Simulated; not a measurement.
A plane-wave DFT run (scalar-relativistic PAW potentials unless the input names others): input and command.

```yaml
crystal:
  lattice:
    - [1.4806248515, 0.8548391566, 6.1629911524]
    - [-1.4806248515, 0.8548391566, 6.1629911524]
    - [0.0, -1.7096783131, 6.1629911524]
  atoms:
    - { symbol: Ni, position: [0.5, 0.5, 0.5], spin: 0.77 }
    - { symbol: Ag, position: [0.0, 0.0, 0.0] }
    - { symbol: O, position: [0.1143027783, 0.1143027783, 0.1143027783] }
    - { symbol: O, position: [0.8856972217, 0.8856972217, 0.8856972217] }
basis:
  ecutwfc: 420
kpoints:
  mp_grid: { grid: [0, 18, 18] }
hamiltonian:
  xc: pbe
scf:
  occupations: { method: gaussian, width: 0.1 }
  max_iter: 50
output:
  forces: true
  eigenvalues: true
  stress: true
magnetization:
  spin_polarized: true
```

```bash
dft run input.yaml --threads 1 --pin off --max-ram 2560MiB --backend cpu --events-out ev --progress --plain --runs-dir out
```

What is wrong with this input?

The program refuses it, because of a mesh with a zero (kpoints.mp_grid.grid: [18, 18, 18] → [0, 18, 18]). With the sound run's settings it is accepted.

Abridged log:
```
Error: invalid value for `kpoints.mp_grid.grid`: each dimension must be in 1..=255
```